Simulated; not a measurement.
## Sensitivity of the gradients in CaMg6ZnO8 to the input

This input was run with an electronic-structure code:

```yaml
crystal:
  lattice:
    - [4.392502, 0.0, 0.0]
    - [0.0, 4.392502, 0.0]
    - [0.0, 0.0, 8.63039912]
  atoms:
    - { symbol: Ca, position: [0.0, 0.0, 0.0] }
    - { symbol: Mg, position: [0.5, 0.5, 0.0] }
    - { symbol: Mg, position: [0.5, 0.5, 0.5] }
    - { symbol: Mg, position: [0.0, 0.5, 0.25691436] }
    - { symbol: Mg, position: [0.0, 0.5, 0.74308564] }
    - { symbol: Mg, position: [0.5, 0.0, 0.25691436] }
    - { symbol: Mg, position: [0.5, 0.0, 0.74308564] }
    - { symbol: Zn, position: [0.0, 0.0, 0.5] }
    - { symbol: O, position: [0.0, 0.0, 0.26267103] }
    - { symbol: O, position: [0.0, 0.0, 0.73732897] }
    - { symbol: O, position: [0.5, 0.5, 0.25055001] }
    - { symbol: O, position: [0.5, 0.5, 0.74944999] }
    - { symbol: O, position: [0.0, 0.5, 0.0] }
    - { symbol: O, position: [0.0, 0.5, 0.5] }
    - { symbol: O, position: [0.5, 0.0, 0.0] }
    - { symbol: O, position: [0.5, 0.0, 0.5] }
kpoints:
  mp_grid: { grid: [5, 5, 3] }
scf:
  occupations: { method: fermi_dirac, width: 0.02 }
hamiltonian:
  xc: pbe
  pseudopotentials: { kind: paw }
output:
  forces: true
  stress: true
  populations: true
  efg:
    quadrupole_moments_barn: { Ca: -0.0408, Mg: 0.1994, Zn: 0.122, O: -0.02558 }
    contact_densities: true
basis:
  ecutwfc: "250 eV"
```

```sh
dft run input.yaml --threads 1 --pin off --max-ram 2560MiB --backend cpu --events-out ev --progress --plain --runs-dir out
```

It converged. Of its output the block on the nuclei alone is shown, without the SCF iterations, energies, forces and stress (one atom of each set):

```
--- PAW observables at the nuclei: V_zz in 10²¹ V/m², potentials from the cell's mean, atoms counted from 1 ---
  atom   1  Ca V_zz =    +3.226824   η = 0.0000   by run symmetry: allowed   C_q = -3.1834 MHz
            electrostatic potential = -2217.886548 V   contact ρ = 41255.067043 e/Å³
  atom   2  Mg V_zz =    -0.280972   η = 0.0000   by run symmetry: allowed   C_q = -1.3547 MHz
            electrostatic potential = -1103.428615 V   contact ρ = 7796.312656 e/Å³
  atom   3  Mg V_zz =    -0.311000   η = 0.0000   by run symmetry: allowed   C_q = -1.4995 MHz
            electrostatic potential = -1103.467362 V   contact ρ = 7796.321901 e/Å³
  atom   4  Mg V_zz =    -0.496860   η = 0.0585   by run symmetry: allowed   C_q = -2.3956 MHz
            electrostatic potential = -1103.416502 V   contact ρ = 7796.346743 e/Å³
  atom   8  Zn V_zz =    -5.024308   η = 0.0000   by run symmetry: allowed   C_q = -14.8214 MHz
            electrostatic potential = -3940.971782 V   contact ρ = 166587.655583 e/Å³
  atom   9  O  V_zz =    -0.041266   η = 0.0000   by run symmetry: allowed   C_q = +0.0255 MHz
            electrostatic potential = -621.104342 V   contact ρ = 2157.055377 e/Å³
  atom  11  O  V_zz =    -0.240653   η = 0.0000   by run symmetry: allowed   C_q = +0.1488 MHz
            electrostatic potential = -621.040212 V   contact ρ = 2156.627296 e/Å³
  atom  13  O  V_zz =    -4.908032   η = 0.1242   by run symmetry: allowed   C_q = +3.0357 MHz
            electrostatic potential = -621.462848 V   contact ρ = 2156.732113 e/Å³
  atom  14  O  V_zz =    +2.026136   η = 0.4429   by run symmetry: allowed   C_q = -1.2532 MHz
            electrostatic potential = -621.159804 V   contact ρ = 2157.297113 e/Å³
```

(1) Can these gradients be trusted, and how do they compare with a run on standard settings?

## Answers

(1) Not as converged values. Against the standard input the change is `basis.ecutwfc`: not typed → 250 eV. A site carries the number of its first atom; V_zz in 10²¹ V/m².

```tsv
site	V_zz standard	η standard	V_zz here	η here
Ca	3.27	0.00	3.23	0.00
Mg2	-0.28	0.00	-0.28	0.00
Mg3	-0.42	0.00	-0.31	0.00
Mg4	-0.48	0.13	-0.50	0.06
Zn	-5.09	0.00	-5.02	0.00
O9	0.083	0.00	-0.041	0.00
O11	-0.25	0.00	-0.24	0.00
O13	-5.47	0.11	-4.91	0.12
O14	2.38	0.39	2.03	0.44
```

The largest change of V_zz is on O13, from -5.47 to -4.91. In per cent, |V_zz| changes by -1 on Ca, -1 on Zn, -15 to -10 on O (all sites that start above 0.5). V_zz changes sign on O9 (same axis). At these positions the changed run has forces up to 0.4 eV/Å, so its atoms aren't at their own equilibrium. SCF iterations: 8 and 8. New warnings: cutoff below recommended. In the changed run the cutoff of 250 eV lies below the one recommended for these PAW files, so its values aren't converged ones.

Time and hardware: of two timed runs behind this (inputs of 16 atoms), the shorter took 9.9 s of wall time and the longer 18 s, on one thread of Arm Neoverse V1. The hosts were shared, and the program was a development build.
